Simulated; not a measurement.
MnAu:

```xyz
2
Lattice="3.1887 0.0000 0.0000 0.0000 3.1887 0.0000 0.0000 0.0000 3.3099" Properties=species:S:1:pos:R:3 pbc="T T T"
Au    0.0000    0.0000    0.0000
Mn    1.5944    1.5944    1.6549
```

The cell comes from a database or a generator and needn't be the stable form of this composition.

| Quantity | Value |
| --- | --- |
| Program | unnamed code |
| Task | single point |
| Functional | PBEsol |
| Potentials or basis | built-in PAW |
| Cutoff | 420 eV (not typed: the program's choice for these potentials) |
| k mesh | 8 × 8 × 8 |
| Occupations | fermi-dirac, width 0.05 eV |
| Spin | collinear spin, ferromagnetic start |
| Starting moments | [0.0, 4.0] μB |

On this cell: pressure -7.8 GPa; largest force under 0.003 eV/Å; net moment 4.11 μB per cell; site moments Au +0.08; Mn +3.93 μB; band gap on the k mesh none (metal or under the smearing width).

The same run follows on a disturbed copy (atoms moved at random, drawn with an rms of 0.05 Å):

```
CELL_PARAMETERS angstrom
3.18872 0.00000 0.00000
0.00000 3.18872 0.00000
0.00000 0.00000 3.30986
ATOMIC_POSITIONS crystal
Au 0.98159 0.99356 0.01002
Mn 0.49892 0.50159 0.50343
```

**Question.** What does the disturbed cell give?

**Answer.** The energy (extrapolated to zero smearing) moves by +3.5 meV/atom; pressure -7.6 GPa; largest force 0.217 eV/Å; net moment 4.11 μB per cell; site moments Au +0.09; Mn +3.91 μB; band gap on the k mesh none (metal or under the smearing width).

Forces in eV/Å, atoms in the order of the input:
```
Au   0.183  0.086 -0.079
Mn  -0.183 -0.086  0.079
```

Stress tensor (GPa, compression positive):
```
-7.49  0.10 -0.09
 0.10 -7.42 -0.04
-0.09 -0.04 -7.98
```

Caveats: the PAW data sets come from PBE, with cores solved anew for the run's functional, which leaves a small shift of forces and pressure.

Of two timed runs behind this (PBEsol single point; inputs of 2 atoms), the shorter took 11 s of wall time and the longer 46 s, on one thread of Intel Xeon at 2.3 GHz. Launch command: `dft run input.yaml --threads 1 --pin off --max-ram 3584MiB --backend cpu --events-out ev --progress --plain --runs-dir out`. The hosts were shared, and the program was a development build.
